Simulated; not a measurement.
# SnP under changes of volume

One of the cells (22.385 Å³/atom); the others are scaled copies at fixed shape and fractional positions:

```
Sn P
1.0
    -1.92034    1.92034    3.03504
     1.92034   -1.92034    3.03504
     1.92034    1.92034   -3.03504
Sn P
1 1
Direct
  0.00061 0.00061 0.00000
  0.57139 0.57139 0.00000
```

The cell comes from a database or a generator and needn't be the stable form of this composition.

| Property | Result |
| --- | --- |
| Program | unnamed code |
| Functional | PBEsol |
| Dispersion | D4 |
| Potentials or basis | all-electron LAPW, scalar-relativistic |
| Cutoff | 227 eV (chosen from the basis error) |
| Basis error allowed | 0.001 eV/atom |
| k mesh | 10 × 10 × 10 |
| Occupations | fermi-dirac, width 0.05 eV |
| Spin | no spin polarisation |

| volume (Å³/atom) | energy over the lowest point (meV/atom) | pressure (GPa) | largest force (eV/Å) |
| --- | --- | --- | --- |
| 21.042 | 1.84 | 1.6 | 0.271 |
| 21.489 | 0.00 | -0.2 | 0.209 |
| 21.937 | 3.01 | -1.9 | 0.151 |
| 22.385 | 10.32 | -3.3 | 0.096 |
| 22.832 | 21.43 | -4.6 | 0.044 |
| 23.280 | 35.90 | -5.7 | 0.005 |
| 23.728 | ? | ? | ? |

Problem. What does the run at 23.728 Å³/atom give?

Solution. Energy over the lowest point 53.33 meV/atom; pressure -6.7 GPa; largest force 0.051 eV/Å.

Worked out: A Birch-Murnaghan fit of order 3 (a polynomial in V^(-2/3)) to the other rows has its minimum at 21.43 Å³/atom with B0 = V·E''(V) = 85 GPa and B' = 4.9 at fixed shape and positions, which overstates the stiffness. It gives 53.36 meV/atom at 23.728 Å³/atom, against the run's 53.33, and -dE/dV = -6.7 GPa, against -6.7.

Energies are extrapolated to zero smearing.

Caveats: pairwise dispersion overbinds metals, which lowers pressure and volume.

Run times: 7 timed runs behind this (PBEsol+D4 single point; inputs of 2 atoms) needed 34 to 41 s of wall time each (median 38 s), on one thread of Intel Xeon at 2.7 GHz. Launch command: `dft run input.yaml --threads 1 --pin off --max-ram 3072MiB --backend cpu --events-out ev --progress --plain --runs-dir out`. The hosts were shared with other jobs. The program was a development build.
